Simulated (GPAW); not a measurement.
# CdTe (F-43m) in GPAW: notebook

The runs below take CdTe through single point, relaxation of cell and atoms, with PBE, LDA, PBEsol.

Program: GPAW 26.7.0. These are calculated values, not measurements. Logs are shortened: lines on timing, memory, paths and dates and some standing lists are left out, and cuts for length are marked. The log counts tension as positive stress, the text compression.

**Measured values to compare with.**

A printed reference work, data compilation reports, for a bulk crystal of CdTe at 0 K: band gap 1.607 eV.

How close the calculation comes is told below.

### 1 The crystal as given

Symmetry: F-43m, No. 216, cubic system. The conventional cell has a = 6.410 Å, b = 6.410 Å, c = 6.410 Å, α = 90.00°, β = 90.00°, γ = 90.00°. Te (site symmetry -43m) has 4 Cd at 2.78 Å as nearest neighbours. Around Cd (site symmetry -43m) lie 4 Te at 2.78 Å.

### 2 Single point, PBE

Contents of run.py:

```python
from ase.dft.bandgap import bandgap
from ase.io import read, write
from ase.units import GPa
from gpaw import GPAW, PW

atoms = read('POSCAR')

calc = GPAW(mode=PW(450),
            xc='PBE',
            kpts={'size': (6, 6, 6), 'gamma': True},
            occupations={'name': 'fermi-dirac', 'width': 0.05},
            nbands=18,
            convergence={'density': 1e-05, 'energy': 1e-05},
            maxiter=80,
            txt='gpaw.txt')
atoms.calc = calc
energy = atoms.get_potential_energy()
forces = atoms.get_forces()
stress = atoms.get_stress()
calc.write('gs.gpw')
write('result.traj', atoms)
print(f'Energy: {energy:.6f} eV')
print('Forces (eV/A):')
print(forces.round(4))
print('Stress (GPa):', (stress / GPa).round(3))
print('Fermi level:', round(calc.get_fermi_level(), 4), 'eV')
print(f'Gap: {bandgap(calc)[0]:.4f} eV, direct: {bandgap(calc, direct=True)[0]:.4f} eV')
```

Contents of POSCAR:

```
CdTe
1.0
    0.0000000000      3.2050000000      3.2050000000
    3.2050000000      0.0000000000      3.2050000000
    3.2050000000      3.2050000000      0.0000000000
Te Cd
1 1
Direct
    0.7500000000      0.7500000000      0.7500000000
    0.0000000000      0.0000000000      0.0000000000
```

Potentials or basis: GPAW PAW data sets (gpaw-data 1.2.1), pw.

Run with:

```sh
> OMP_NUM_THREADS=1 python run.py
```

gpaw.txt:

```text
__  _  _
 | _ |_)|_||  |
 |__||  | ||/\| - 26.7.0

Input parameters:
  mode=PW(ecut=450.00000000000006),
  convergence={'density': 1e-05, 'energy': 1e-05},
  kpts=MonkhorstPack(size=(6, 6, 6), gamma=True),
  maxiter=80,
  nbands=18,
  occupations=Occupations(name='fermi-dirac', width=0.05),
  xc=XC(name='PBE')

Diagonalizing LCAO Hamiltonian
Converting LCAO to pw mode

                      Te

       Cd

Atoms  # Å, Bohr magnetons
|   | symbol |        x |        y |        z |    initial magnetic moments |
|---|--------|----------|----------|----------|-----------------------------|
| 0 |     Te | 4.807500 | 4.807500 | 4.807500 | ( 0.0000,  0.0000,  0.0000) |
| 1 |     Cd | 0.000000 | 0.000000 | 0.000000 | ( 0.0000,  0.0000,  0.0000) |

Unit cell  # Å
| periodic |        x |        y |        z |  lengths |    angles |
|----------|----------|----------|----------|----------|-----------|
|      yes | 0.000000 | 3.205000 | 3.205000 | 4.532554 | 60.000000 |
|      yes | 3.205000 | 0.000000 | 3.205000 | 4.532554 | 60.000000 |
|      yes | 3.205000 | 3.205000 | 0.000000 | 4.532554 | 60.000000 |

Number of symmetries: 24
Symmetry operations  # r_c * U_cc + t_c -> r_c
|    | kind |            matrix            |
|----|------|------------------------------|
|  0 |  E   |  1, 0, 0,  0, 1, 0,  0, 0, 1 |
|  1 |  σ   |  1, 0, 0,  0, 0, 1,  0, 1, 0 |
|  2 |  σ   |  1, 0,-1,  0, 1,-1,  0, 0,-1 |
|  3 |  C3  |  1, 0,-1,  0, 0,-1,  0, 1,-1 |
|  4 |  C3  |  1,-1, 0,  0,-1, 1,  0,-1, 0 |
|  5 |  σ   |  1,-1, 0,  0,-1, 0,  0,-1, 1 |
|  6 |  σ   |  0, 1, 0,  1, 0, 0,  0, 0, 1 |
|  7 |  C3  |  0, 1, 0,  0, 0, 1,  1, 0, 0 |
|  8 |  C2  |  0, 1,-1,  1, 0,-1,  0, 0,-1 |
|  9 |  S4  |  0, 1,-1,  0, 0,-1,  1, 0,-1 |
| 10 |  C3  |  0, 0, 1,  1, 0, 0,  0, 1, 0 |
| 11 |  σ   |  0, 0, 1,  0, 1, 0,  1, 0, 0 |
| 12 |  S4  |  0, 0,-1,  1, 0,-1,  0, 1,-1 |
| 13 |  C3  |  0, 0,-1,  0, 1,-1,  1, 0,-1 |
| 14 |  S4  |  0,-1, 1,  1,-1, 0,  0,-1, 0 |
| 15 |  C2  |  0,-1, 1,  0,-1, 0,  1,-1, 0 |
| 16 |  C3  |  0,-1, 0,  1,-1, 0,  0,-1, 1 |
| 17 |  S4  |  0,-1, 0,  0,-1, 1,  1,-1, 0 |
| 18 |  S4  | -1, 1, 0, -1, 0, 1, -1, 0, 0 |
| 19 |  C3  | -1, 1, 0, -1, 0, 0, -1, 0, 1 |
| 20 |  C3  | -1, 0, 1, -1, 1, 0, -1, 0, 0 |
| 21 |  S4  | -1, 0, 1, -1, 0, 0, -1, 1, 0 |
| 22 |  σ   | -1, 0, 0, -1, 1, 0, -1, 0, 1 |
| 23 |  C2  | -1, 0, 0, -1, 0, 1, -1, 1, 0 |

BZ-sampling:
  Number of BZ points: 216
  Number of IBZ points: 16

  Monkhorst-Pack size: [6, 6, 6]
  Monkhorst-Pack shift: [0.08333333333333333, 0.08333333333333333, 0.08333333333333333]

K-points  # in reciprocal-cell coordinates
|     |                                coordinates |     weight |
|-----|--------------------------------------------|------------|
|   0 | (  0.00000000,   0.00000000,   0.00000000) | 0.00462963 |
|   1 | (  0.16666667,   0.16666667,   0.00000000) | 0.02777778 |
|   2 | (  0.16666667,   0.16666667,   0.16666667) | 0.03703704 |
|   3 | (  0.33333333,   0.16666667,   0.16666667) | 0.05555556 |
|   4 | (  0.33333333,   0.33333333,  -0.33333333) | 0.05555556 |
|   5 | (  0.33333333,   0.33333333,   0.00000000) | 0.02777778 |
|   6 | (  0.33333333,   0.33333333,   0.16666667) | 0.11111111 |
|   7 | (  0.33333333,   0.33333333,   0.33333333) | 0.03703704 |
|   8 | (  0.50000000,   0.33333333,  -0.33333333) | 0.11111111 |
|   9 | (  0.50000000,   0.33333333,  -0.16666667) | 0.05555556 |
| ... |                                            |            |
|  15 | (  0.50000000,   0.50000000,   0.50000000) | 0.01851852 |

Plane wave coefficients: 1458
Cutoff: 450.00000000000006 eV

Spin-components: 1 (collinear spins)
Bands:           18
Projectors:      11
Spin-degeneracy: 2
Datatype:        complex128

Density:
  Valence electrons: 18.0
  Components: 1
  Grid points: [24 24 24]
  Charge: 0.0  # |e|

Potential:
  Grid points: [24 24 24]

species:
  Te:
    name:    Tellurium
    Z:       52.0
    valence: 6
    core:    46
    charge:  0.0  # [|e|]
    compensation charges:
      type: gauss
      rc: 0.36  # [Å]
      lmax: 2
    cutoffs:
      filter: 2.09  # [Å]
      core: 3.17  # [Å]
    projectors
    | kind |    occ | energy [eV] | rcut [Å] |
    |------|--------|-------------|----------|
    |   5s |  2.000 |     -15.089 |    1.180 |
    |   5p |  4.000 |      -5.955 |    1.196 |
    |    s |        |      12.123 |    1.180 |
    |    p |        |      21.256 |    1.196 |
    |    d |        |       0.000 |    1.238 |

    Using partial waves for Te as LCAO basis

  Cd:
    name:    Cadmium
    Z:       48.0
    valence: 12
    core:    36
    charge:  0.0  # [|e|]
    compensation charges:
      type: gauss
      rc: 0.38  # [Å]
      lmax: 2
    cutoffs:
      filter: 2.12  # [Å]
      core: 2.62  # [Å]
    projectors
    | kind |    occ | energy [eV] | rcut [Å] |
    |------|--------|-------------|----------|
    |   5s |  2.000 |      -5.655 |    1.191 |
    |   5p |  0.000 |      -1.186 |    1.228 |
    |   4d | 10.000 |     -11.739 |    1.164 |
    |    s |        |      21.556 |    1.191 |
    |    p |        |      26.026 |    1.228 |
    |    d |        |      15.473 |    1.164 |

    Using partial waves for Cd as LCAO basis

Reference energy: -336963.801770  # eV

eigensolver:
  PPCG
  Converge bands: occupied
  niter=2

density mixing:
  MSR1-Mixer
  Pratt-step length: 0.05
  Maximum mixing coefficient: 0.75
  Old densities: 10
  SVD Regularization: 0.005
  Good broyden scale: 1.0
  Trust region scale: 1.0
  Backstep threshold: 4.0
  History deletion threshold: 6.0
  Fourier metric: weight=20.0, sigma=0.015

occupation numbers:
  Fermi-Dirac:
    width: 0.0500  # eV

poisson solver:
  ecut: 3600.0000000000005  # eV

xc functional:
  name: PBE with 2 nearest neighbor stencil

convergence criteria:
- Maximum integral of absolute [dens]ity change: 1e-05 electrons / valence electron
- Maximum [total energy] change in last 3 cyles: 1e-05 eV / valence electron
- Maximum integral of absolute [eigenst]ate change: 4e-08 eV^2 / valence electron
maximum number of iterations: 80

SCF iterations
|iter     | |      energy | eigst |  dens |
|---------|-|-------------|-------|-------|
|iter:   1| |   -5.186472 | -0.44 |       |
|iter:   2| |   -5.142220 | -2.39 | -1.25 |
|iter:   3| |   -4.971438 | -1.78 | -1.30 |
|iter:   4| |   -4.970334 | -3.36 | -1.79 |
|iter:   5| |   -4.969964 | -3.85 | -2.24 |
|iter:   6| |   -4.970002 | -5.50 | -2.95 |
|iter:   7| |   -4.970006c| -6.70 | -3.56 |
|iter:   8| |   -4.970006c| -7.90c| -4.47 |
|iter:   9| |   -4.970006c| -8.41c| -5.33c|

Converged in 9 steps
Energy contributions relative to reference atoms: (reference = -336963.801770)

Energy contributions:
  Kinetic:          22.403642
  Coulomb:         -20.250239
  Zero:              0.294929
  External:          0.000000
  Xc:               -7.418336
  Entropy:          -0.000003
  Spinorbit:         0.000000
  ----------------------------
  Free energy:      -4.970007
  Extrapolated:     -4.970006

dipole moment: (-16.506120, -16.506120, -16.506120)  # |e|*Ang

Fermi level: 4.554
Eigenvalues  # (at kpt = [0.000, 0.000, 0.000])
| band index |      eig [eV] | occ [0-2] |
|------------|---------------|-----------|
|          0 |        -7.266 |     2.000 |
|          1 |        -4.270 |     2.000 |
|          2 |        -4.270 |     2.000 |
|          3 |        -4.270 |     2.000 |
|          4 |        -3.982 |     2.000 |
|          5 |        -3.982 |     2.000 |
|          6 |         4.091 |     2.000 |
|          7 |         4.091 |     2.000 |
|          8 |         4.091 |     2.000 |
|          9 |         4.960 |     0.001 |
|         10 |         8.661 |     0.000 |
|         11 |         8.661 |     0.000 |
|         12 |         8.661 |     0.000 |
|         13 |        11.601 |     0.000 |
|         14 |        13.624 |     0.000 |
|         15 |        13.624 |     0.000 |
|         16 |        14.189 |     0.000 |
|         17 |        14.189 |     0.000 |

Gap: 0.868 eV
Transition (v -> c):
  (s=0, k=0, n=8, [0.00, 0.00, 0.00]) -> (s=0, k=0, n=9, [0.00, 0.00, 0.00])
No difference between direct/indirect transitions

Forces  # eV/Ang
|        x |        y |        z |
|----------|----------|----------|
| -0.00000 |  0.00000 | -0.00000 |  # Te   0
|  0.00000 | -0.00000 |  0.00000 |  # Cd   1

Stress tensor  # eV/Ang^3
|         x |         y |         z |
|-----------|-----------|-----------|
| -0.019868 |  0.000000 | -0.000000 |
|  0.000000 | -0.019868 |  0.000000 |
| -0.000000 |  0.000000 | -0.019868 |

# Writing to gs.gpw (mode='')
```

Run time: 11 s. Hardware: 1 thread of Arm Neoverse V1, shared host; peak memory 0.15 GiB.

What came out:

```
Free energy            : -4.9700 eV
Pressure               : 3.2 GPa
Band gap on the k mesh : 0.87 eV, direct
```

Caveat: the cutoff is short for stress and forces, so pressures can be off by a GPa or more; spin-orbit coupling is left out, which moves the levels of the heavy elements.

### 3 Single point, PBE

run.py, as its differences from that of step 2:

```diff
@@ -7,9 +7,9 @@
 
-calc = GPAW(mode=PW(450),
+calc = GPAW(mode=PW(600),
             xc='PBE',
-            kpts={'size': (6, 6, 6), 'gamma': True},
-            occupations={'name': 'fermi-dirac', 'width': 0.05},
+            kpts={'size': (7, 7, 7), 'gamma': True},
+            occupations={'name': 'methfessel-paxton', 'order': 0, 'width': 0.011},
             nbands=18,
             convergence={'density': 1e-05, 'energy': 1e-05},
-            maxiter=80,
+            maxiter=150,
             txt='gpaw.txt')
```

POSCAR is that of step 2.

Potentials or basis: GPAW PAW data sets (gpaw-data 1.2.1), pw.

Run with:

```sh
> OMP_NUM_THREADS=1 python run.py
```

It took 17 s on 1 thread of Arm Neoverse V1, shared host; peak memory 0.17 GiB.

Results (log left out):

```
Free energy            : -5.0116 eV
Pressure               : 3.8 GPa
Band gap on the k mesh : 0.87 eV, direct
```

Levels at points of the mesh, in eV from the valence-band top:
| k point | band 7 | band 8 | band 9 | band 10 | band 11 | band 12 |
| --- | --- | --- | --- | --- | --- | --- |
| (0.00, 0.00, 0.00) | 0.00 | 0.00 | 0.00 | 0.87 | 4.57 | 4.57 |

Caveat: spin-orbit coupling is left out, which moves the levels of the heavy elements.

### 4 Relaxation of cell and atoms, PBE

Contents of run.py:

```python
from ase.filters import FrechetCellFilter
from ase.io import read, write
from ase.optimize import FIRE
from gpaw import GPAW, PW

atoms = read('CdTe.xyz')

calc = GPAW(mode=PW(600),
            xc='PBE',
            kpts={'size': (7, 7, 7), 'gamma': True},
            occupations={'name': 'fermi-dirac', 'width': 0.05},
            nbands=18,
            convergence={'density': 1e-05, 'forces': 0.0001},
            maxiter=150,
            txt='gpaw.txt')
atoms.calc = calc
opt = FIRE(FrechetCellFilter(atoms), trajectory='relax.traj', logfile='-')
done = opt.run(fmax=0.02, steps=40)
calc.write('gs.gpw')
write('result.traj', atoms)
print('Converged:', done)
print('Cell:', atoms.cell.cellpar().round(4))
print('Volume:', round(atoms.get_volume(), 4))
print(atoms.get_scaled_positions().round(5))
```

Contents of CdTe.xyz:

```xyz
2
Lattice="0.0000000000 3.2050000000 3.2050000000 3.2050000000 0.0000000000 3.2050000000 3.2050000000 3.2050000000 0.0000000000" Properties=species:S:1:pos:R:3 pbc="T T T"
Te     4.8075000000      4.8075000000      4.8075000000
Cd     0.0000000000      0.0000000000      0.0000000000
```

Potentials or basis: GPAW PAW data sets (gpaw-data 1.2.1), pw.

Run with:

```sh
> OMP_NUM_THREADS=1 python run.py
```

gpaw.txt:

```text
__  _  _
 | _ |_)|_||  |
 |__||  | ||/\| - 26.7.0

Input parameters:
  mode=PW(ecut=600.0),
  convergence={'density': 1e-05, 'forces': 0.0001},
  kpts=MonkhorstPack(size=(7, 7, 7), gamma=True),
  maxiter=150,
  nbands=18,
  occupations=Occupations(name='fermi-dirac', width=0.05),
  xc=XC(name='PBE')

Diagonalizing LCAO Hamiltonian
Converting LCAO to pw mode

                      Te

       Cd

Atoms  # Å, Bohr magnetons
|   | symbol |        x |        y |        z |    initial magnetic moments |
|---|--------|----------|----------|----------|-----------------------------|
| 0 |     Te | 4.807500 | 4.807500 | 4.807500 | ( 0.0000,  0.0000,  0.0000) |
| 1 |     Cd | 0.000000 | 0.000000 | 0.000000 | ( 0.0000,  0.0000,  0.0000) |
[... 229 lines left out ...]
Stress tensor  # eV/Ang^3
|         x |         y |         z |
|-----------|-----------|-----------|
| -0.023808 | -0.000000 |  0.000000 |
| -0.000000 | -0.023808 |  0.000000 |
|  0.000000 |  0.000000 | -0.023808 |

Forces  # eV/Ang
|       x |       y |       z |
|---------|---------|---------|
| 0.00000 | 0.00000 | 0.00000 |  # Te   0
| 0.00000 | 0.00000 | 0.00000 |  # Cd   1

Interpolating wave functions to new cell

[... 1198 lines left out ...]
|iter:   5| |   -5.077081c| -7.94c| -4.79 |      |
|iter:   6| |   -5.077081c| -8.25c| -5.82c|      |
|iter:   7| |   -5.077081c| -8.87c| -6.12c|-16.19c|
[... 65 lines left out ...]
Atoms  # Å, Bohr magnetons
|   | symbol |         x |        y |         z |    initial magnetic moments |
|---|--------|-----------|----------|-----------|-----------------------------|
| 0 |     Te |  4.959296 | 4.959296 |  4.959296 | ( 0.0000,  0.0000,  0.0000) |
| 1 |     Cd | -0.000000 | 0.000000 | -0.000000 | ( 0.0000,  0.0000,  0.0000) |

Unit cell  # Å
| periodic |         x |         y |         z |  lengths |    angles |
|----------|-----------|-----------|-----------|----------|-----------|
|      yes | -0.000000 |  3.306197 |  3.306197 | 4.675669 | 60.000000 |
|      yes |  3.306197 | -0.000000 |  3.306197 | 4.675669 | 60.000000 |
|      yes |  3.306197 |  3.306197 | -0.000000 | 4.675669 | 60.000000 |

Number of symmetries: 24
Symmetry operations  # r_c * U_cc + t_c -> r_c
|    | kind |            matrix            |
|----|------|------------------------------|
|  0 |  E   |  1, 0, 0,  0, 1, 0,  0, 0, 1 |
|  1 |  σ   |  1, 0, 0,  0, 0, 1,  0, 1, 0 |
|  2 |  σ   |  1, 0,-1,  0, 1,-1,  0, 0,-1 |
|  3 |  C3  |  1, 0,-1,  0, 0,-1,  0, 1,-1 |
|  4 |  C3  |  1,-1, 0,  0,-1, 1,  0,-1, 0 |
|  5 |  σ   |  1,-1, 0,  0,-1, 0,  0,-1, 1 |
|  6 |  σ   |  0, 1, 0,  1, 0, 0,  0, 0, 1 |
|  7 |  C3  |  0, 1, 0,  0, 0, 1,  1, 0, 0 |
|  8 |  C2  |  0, 1,-1,  1, 0,-1,  0, 0,-1 |
[... 1200 lines left out ...]
Gap: 0.602 eV
Transition (v -> c):
  (s=0, k=0, n=8, [0.00, 0.00, 0.00]) -> (s=0, k=0, n=9, [0.00, 0.00, 0.00])
No difference between direct/indirect transitions

Stress tensor  # eV/Ang^3
|        x |         y |         z |
|----------|-----------|-----------|
| 0.000675 |  0.000000 |  0.000000 |
| 0.000000 |  0.000675 | -0.000000 |
| 0.000000 | -0.000000 |  0.000675 |

Forces  # eV/Ang
|        x |        y |        z |
|----------|----------|----------|
|  0.00000 |  0.00000 |  0.00000 |  # Te   0
| -0.00000 | -0.00000 | -0.00000 |  # Cd   1
[... 234 lines left out ...]
Gap: 0.605 eV
Transition (v -> c):
  (s=0, k=0, n=8, [0.00, 0.00, 0.00]) -> (s=0, k=0, n=9, [0.00, 0.00, 0.00])
No difference between direct/indirect transitions

Stress tensor  # eV/Ang^3
|         x |        y |         z |
|-----------|----------|-----------|
|  0.000426 | 0.000000 | -0.000000 |
|  0.000000 | 0.000426 |  0.000000 |
| -0.000000 | 0.000000 |  0.000426 |

Forces  # eV/Ang
|        x |        y |        z |
|----------|----------|----------|
| -0.00000 | -0.00000 | -0.00000 |  # Te   0
|  0.00000 |  0.00000 |  0.00000 |  # Cd   1

# Writing to gs.gpw (mode='')
```

stdout:

```text
Step          Energy          fmax
FIRE:    0       -5.011580        0.783795
FIRE:    1       -5.028682        0.666705
FIRE:    2       -5.053243        0.459439
FIRE:    3       -5.072314        0.204431
FIRE:    4       -5.077070        0.055590
FIRE:    5       -5.077093        0.053933
FIRE:    6       -5.077132        0.050697
FIRE:    7       -5.077189        0.045964
FIRE:    8       -5.077253        0.039852
FIRE:    9       -5.077318        0.032545
FIRE:   10       -5.077366        0.024315
FIRE:   11       -5.077407        0.015324
Converged: True
Cell: [ 4.6687  4.6687  4.6687 60.     60.     60.    ]
Volume: 71.9568
[[0.75 0.75 0.75]
 [0.   0.   0.  ]]
```

Run time: 2.8 min. Hardware: 1 thread of Arm Neoverse V1, shared host; peak memory 0.27 GiB.

Results:

* Free energy: -5.0774 eV
* Relaxed volume: 35.98 Å³/atom
* Relaxed cell: a = 4.669 Å, b = 4.669 Å, c = 4.669 Å, α = 60.00°, β = 60.00°, γ = 60.00°
* Space group after relaxing (to 0.05 Å): F-43m (No. 216)
* Energy gained by relaxing: 32.9 meV/atom
* Ionic steps: 12
* Pressure after relaxing: -0.1 GPa
* Band gap on the k mesh: 0.61 eV, direct

The path:
| step | energy change (eV) | largest force (eV/Å) | pressure (GPa) | volume (Å³) |
| --- | --- | --- | --- | --- |
| 1 | 0.0000 | 0.0000 | 3.81 | 65.84 |
| 2 | -0.0171 | 0.0000 | 3.21 | 66.62 |
| 3 | -0.0417 | 0.0000 | 2.16 | 68.09 |
| 4 | -0.0607 | 0.0000 | 0.93 | 70.07 |
| 5 | -0.0655 | 0.0000 | -0.25 | 72.32 |
| 6 | -0.0655 | 0.0000 | -0.24 | 72.31 |
| 7 | -0.0655 | 0.0000 | -0.22 | 72.28 |
| 8 | -0.0656 | 0.0000 | -0.20 | 72.24 |
| 9 | -0.0657 | 0.0000 | -0.18 | 72.18 |
| 10 | -0.0657 | 0.0000 | -0.14 | 72.11 |
| 11 | -0.0658 | 0.0000 | -0.11 | 72.04 |
| 12 | -0.0658 | 0.0000 | -0.07 | 71.96 |

Final structure:
```
Te Cd
1.0
     0.00000    3.30127    3.30127
     3.30127    0.00000    3.30127
     3.30127    3.30127    0.00000
Te Cd
1 1
Direct
  0.75000 0.75000 0.75000
  0.00000 0.00000 0.00000
```

Levels at points of the mesh, in eV from the valence-band top:
| k point | band 6 | band 7 | band 8 | band 9 | band 10 | band 11 | band 12 | band 13 |
| --- | --- | --- | --- | --- | --- | --- | --- | --- |
| (0.00, 0.00, 0.00) | -7.84 | 0.00 | 0.00 | 0.00 | 0.61 | 4.63 | 4.63 | 4.63 |

Caveat: the real-space grid changes only in steps as the cell moves; spin-orbit coupling is left out, which moves the levels of the heavy elements.

(Continued in part 2 of 2.)
